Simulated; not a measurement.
# SiS2 under pressure: fit and missing row

SiS2, I-42d, a = 5.554 Å, c = 8.697 Å. The structure is a COD entry; whether it is the stable form wasn't checked. The program: r2SCAN, PAW, 500 eV, Γ-centred 6×6×6 mesh on 6 atoms, Gaussian smearing 0.02 eV; no spin polarisation. Cell and atoms are relaxed at each pressure, and no other structure is tried, so the rows at high pressure may lie past a change of phase.

```
V (Å³/atom) P (GPa)
     14.253    40.01
     16.226    20.01
     17.989    10.00
     19.549     4.95
     21.013     2.00
     22.355    -0.01
          ?    -2.00
```

Task: Take V0 = 22.355 Å³/atom, count pressures from its P0 = -0.01 GPa, fit the third-order Birch–Murnaghan form to the other rows, and predict the missing volume.

Result: With the Eulerian strain f = ½[(V0/V)^(2/3) − 1] and y = (P − P0)/[3f(1 + 2f)^(5/2)], the form is the line y = B0 + 1.5 B0 (B0′ − 4) f. Rows (f, y): 0.17497, 36.0; 0.11908, 32.9; 0.07794, 29.8; 0.04677, 28.3; 0.02107, 28.7. Means f = 0.08797, y = 31.140; Σ(Δf)² = 0.01481, ΣΔfΔy = 0.7713; the slope is their ratio. y = 26.56 + 52.08 f GPa, so B0 = 26.6 GPa and B0′ = 4 + 2 × (52.08)/(3 × 26.56) = 5.31. P = -2.00 GPa is met at f = -0.03127 (y = 24.93), so V = V0 (1 + 2f)^(−3/2) = 24.629 Å³/atom. The run gave 24.311 Å³/atom, so the fit is 0.318 Å³/atom too high, 3.2 % of the span of the series, against an rms of 0.043 Å³/atom on the fitted rows. The row lies outside the fitted range. The points of y bend away from a line: a fourth-order term fitted to them gives P = -1.97 GPa at this row's volume (the line -1.79, the run -2.00). With a term in f² added B0′ becomes 4.31, so this figure hangs on the form.

The mesh isn't the same in all rows (6×6×6, 8×8×8).

Cost: 13 of the runs behind this (inputs of 6 atoms) took 42 s to 3.1 min of wall time each (median 63 s), on 1 to 2 threads of Arm Neoverse V1 or Arm Neoverse V2. Of these: r2SCAN cell relaxation, 63 s on 2 threads. Launch command of the longest: `dft run input.yaml --threads 1 --pin off --max-ram 2560MiB --backend cpu --events-out ev --progress --plain --runs-dir out`. The hosts were shared with other jobs. The program was a development build.
